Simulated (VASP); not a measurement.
PtSeS: single point with PBEsol+U

PtSeS:

```xyz
3
Lattice="3.6825 0.0000 0.0000 -1.8412 3.1891 0.0000 0.0000 0.0000 5.4264" Properties=species:S:1:pos:R:3 pbc="T T T"
Pt    0.0000    2.1261    0.0438
S     1.8412    1.0630    1.2495
Se    0.0000    0.0000    4.1331
```

The cell comes from a database or a generator and needn't be the stable form of this composition.

```
Program                : VASP 6.6.1
Task                   : single point
Functional             : PBEsol
Potentials or basis    : VASP PAW PBE potentials, release 64 (Pt, S, Se)
Cutoff                 : 520 eV
k mesh                 : 6 × 6 × 4
Occupations            : gaussian, width 0.05 eV
Spin                   : collinear spin, typed start
Starting moments       : [4.0, 0.0, 0.0] μB
Hubbard terms          : Pt d U = 8.0 eV
Dipole correction      : no
Further INCAR settings : ALGO = Normal; EDIFF = 1e-06; NBANDS = 22
```

```json
{"Pressure": "-10.0 GPa", "Largest force": "0.963 eV/Å", "Band gap on the k mesh": "0.07 eV, indirect (least direct gap 1.16 eV)", "Net moment": "0.00 μB per cell", "Valence electrons inside the program's atomic spheres": "Pt 9.93; S 3.56; Se 3.72"}
```

Forces in eV/Å, atoms in the order of the input:
```
Pt   0.000  0.000 -0.085
S    0.000  0.000 -0.877
Se   0.000  0.000  0.963
```

Stress tensor (GPa, compression positive):
```
-11.28   0.00   0.00
  0.00 -11.28   0.00
  0.00   0.00  -7.53
```

Levels at points of the mesh, in eV from the valence-band top:
Spin up:
```csv
k point,band 8,band 9,band 10,band 11,band 12,band 13,band 14,band 15
"(0.00, 0.00, 0.00)",-3.39,-0.79,-0.79,0.00,1.67,1.67,4.42,4.76
"(0.50, 0.00, 0.00)",-3.94,-3.38,-2.85,-2.74,0.91,1.99,4.70,6.22
"(0.00, 0.00, 0.50)",-2.44,-2.08,-0.99,-0.99,2.06,2.06,5.38,6.13
"(0.50, 0.00, 0.50)",-4.69,-3.94,-2.40,-1.37,1.30,1.48,4.53,5.35
```
Spin down:
```
           k point  band 8  band 9  band 10  band 11  band 12  band 13  band 14  band 15
(0.00, 0.00, 0.00)   -3.39   -0.79    -0.79     0.00     1.67     1.67     4.42     4.76
(0.50, 0.00, 0.00)   -3.94   -3.38    -2.85    -2.74     0.91     1.99     4.70     6.22
(0.00, 0.00, 0.50)   -2.44   -2.08    -0.99    -0.99     2.06     2.06     5.38     6.13
(0.50, 0.00, 0.50)   -4.69   -3.94    -2.40    -1.37     1.30     1.48     4.53     5.35
```

Eigenvalues of the final occupation matrices:
```csv
site,spin,trace,eigenvalues
site 1 d,1,4.38,0.73 0.73 0.97 0.98 0.98
site 1 d,2,4.38,0.73 0.73 0.97 0.98 0.98
```

Wall time 2.4 min on 1 thread of AMD EPYC 7571, on a shared host, peak memory 0.2 GiB.

Caveat: the PAW data sets were made with another functional, which shifts forces and pressure a little; spin-orbit coupling is left out, which moves the levels of the heavy elements; this functional lacks dispersion, which binds the layers, so the pressure and a relaxed spacing across them are unreliable. A k mesh can miss the band edges.
